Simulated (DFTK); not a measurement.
**HgS under changes of volume**

One of the cells (21.736 Å³/atom); the others are scaled copies at fixed shape and fractional positions:

```
Hg S
1.0
     0.00000    2.79076    2.79076
     2.79076    0.00000    2.79076
     2.79076    2.79076    0.00000
Hg S
1 1
Direct
  0.00000 0.00000 0.00000
  0.50000 0.50000 0.50000
```

Measurements of this composition are mostly on another form, of space group No. 152.

```yaml
Program: DFTK 0.8.2
Functional: PBEsol
Potentials_or_basis: dojo.nc.sr.pbesol.v0_4_1.standard.upf (PBEsol)
Cutoff: 1061 eV
k_mesh: 8 × 8 × 8
Occupations: fermi-dirac, width 0.05 eV
Spin: no spin polarisation
```

```csv
volume (Å³/atom),energy over the lowest point (meV/atom),pressure (GPa)
20.431,0.00,-0.9
20.866,?,?
21.301,13.10,-3.8
21.736,25.11,-5.0
22.170,40.16,-6.0
22.605,57.87,-7.0
23.040,77.87,-7.8
```

Problem. What does the run at 20.866 Å³/atom give?

Solution. Energy over the lowest point 4.57 meV/atom; pressure -2.4 GPa.

Worked out: A Birch-Murnaghan fit of order 3 (a polynomial in V^(-2/3)) to the other rows has its minimum at 20.21 Å³/atom, just outside them, with B0 = V·E''(V) = 84 GPa and B' = 5.3. It gives 4.55 meV/atom at 20.866 Å³/atom, against the run's 4.57, and -dE/dV = -2.4 GPa, against -2.4.

Energies are extrapolated to zero smearing.

Caveats: the minimum lies near or beyond the end of the volumes run.

Run times: 7 timed runs behind this (PBEsol single point; inputs of 2 atoms) took 65 to 74 s of wall time each (median 69 s), on one thread of Intel Xeon Platinum 8488C (Sapphire Rapids). Launch command: `julia --threads=1 run.jl`. The hosts were shared, so the times are rough.
